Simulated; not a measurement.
A calculation with the unnamed code. Plane-wave DFT: an element X is put into a periodic supercell of the crystal below and the atoms relax. X is one of the candidates, and is told by the neutral defect's formation energy over the elements (uncorrected), its moments where the run had spin, and its relaxed neighbours, eight at most.

```
cell
1.0
     0.0000    2.8166    2.8166
     2.8166    0.0000    2.8166
     2.8166    2.8166    0.0000
Zn Se
1 1
Direct
  0.0000 0.0000 0.0000
  0.7500 0.7500 0.7500
```

- host atoms in supercell: 32
- functional: PBEsol
- wave cutoff: 420 eV
- k mesh: 2, 2, 2
- k shift: 0.5, 0.5, 0.5 mesh steps
- gaussian smearing: 0.02 eV
- start displacement: 0 angstrom
- electrons started on: no chosen atoms
- candidate elements: C, S, Sc, Ti, Fe, Br
- found formation energy: -0.236 eV
- found largest move from host sites: 0.094 angstrom

| supercell vector | supercell times a (host cell vectors) | supercell times b (host cell vectors) | supercell times c (host cell vectors) |
| --- | --- | --- | --- |
| A | -1 | 3 | -1 |
| B | 3 | -1 | -1 |
| C | -1 | -1 | -1 |

```json
{"change element": "X", "change kind": "on Se", "change place a (host cell vectors)": "-0.25", "change place b (host cell vectors)": "0.75", "change place c (host cell vectors)": "-0.25"}
```

```
found neighbour element  found neighbour distance (angstrom)
                     Zn                                2.345
                     Zn                                2.345
                     Zn                                2.345
                     Zn                                2.345
```

Problem. Which element is X?

Solution. S.

Caveats: the atoms kept the symmetry of the start, so a distorted state could lie lower; the supercell is small.

Timing: 5 timed runs behind this took 1.3 to 41 s of wall time each (median 8.9 s), on 8 threads of Arm Neoverse V1. Of these: PBEsol cell relaxation (2 atoms), 2.2 s; PBEsol phonon run, 8.9 s; PBEsol single point (32 atoms), 14 s; PBEsol relaxation (32 atoms), 41 s. Launch command: `dft run input.yaml --threads 8 --pin off --max-ram 16384MiB --backend cpu --events-out ev --progress --plain --runs-dir out`. The times give a sense of scale, and aren't a controlled comparison. The machines were shared with other jobs. The program was a development build.
